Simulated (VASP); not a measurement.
**Li2Se: relaxation of cell and atoms with PBE+rVV10**

Crystal: Li2Se.

```
CELL_PARAMETERS angstrom
0.00000 3.00250 3.00250
3.00250 0.00000 3.00250
3.00250 3.00250 0.00000
ATOMIC_POSITIONS crystal
Se 0.00000 0.00000 0.00000
Li 0.75000 0.75000 0.75000
Li 0.25000 0.25000 0.25000
```

```
Program                : VASP 6.6.1
Task                   : relaxation of cell and atoms
Functional             : PBE
Dispersion             : rVV10
Potentials or basis    : VASP PAW PBE potentials, release 64 (Se, Li_sv)
Cutoff                 : 600 eV
k mesh                 : 8 × 8 × 8
Occupations            : fermi-dirac, width 0.05 eV
Spin                   : no spin polarisation
Further INCAR settings : ALGO = Normal; EDIFF = 1e-07; IBRION = 2; EDIFFG = -0.01; NSW = 60; ISIF = 3
```

```json
{
 "Relaxed volume": "17.77 Å³/atom",
 "Relaxed cell": "a = 4.224 Å, b = 4.224 Å, c = 4.224 Å, α = 60.00°, β = 60.00°, γ = 60.00°",
 "Space group after relaxing (to 0.05 Å)": "Fm-3m (No. 225)",
 "Energy gained by relaxing": "0.5 meV/atom",
 "Ionic steps": "3",
 "Pressure after relaxing": "0.0 GPa",
 "Band gap on the k mesh": "2.87 eV, indirect (least direct gap 3.37 eV)"
}
```

Step by step:
```tsv
step	energy change (eV)	largest force (eV/Å)	pressure (GPa)	volume (Å³)
1	0.0000	0.0000	-0.52	54.14
2	-0.0011	0.0000	-0.24	53.68
3	-0.0014	0.0000	0.01	53.30
```

Final structure:
```
Se Li
1.0
     0.00000    2.98697    2.98697
     2.98697    0.00000    2.98697
     2.98697    2.98697    0.00000
Se Li
1 2
Direct
  0.00000 0.00000 0.00000
  0.75000 0.75000 0.75000
  0.25000 0.25000 0.25000
```

Levels at points of the mesh, in eV from the valence-band top:
| k point | band 4 | band 5 | band 6 | band 7 | band 8 | band 9 |
| --- | --- | --- | --- | --- | --- | --- |
| (0.00, 0.00, 0.00) | 0.00 | 0.00 | 0.00 | 3.37 | 5.59 | 5.59 |
| (0.50, 0.00, 0.00) | -2.98 | -0.54 | -0.54 | 5.13 | 5.92 | 5.92 |
| (0.50, 0.50, 0.00) | -2.32 | -1.48 | -1.48 | 2.87 | 6.18 | 10.36 |

Run time: 2.1 min on 1 thread of Intel(R) Xeon(R) 6975P-C (Granite Rapids), with other jobs on the host, peak memory 0.39 GiB.

Caveat: the cutoff is under 1.25 times the usual one of these potentials, so pressure, stress and relaxed cells hold a basis-set (Pulay) error. A k mesh can miss the band edges.
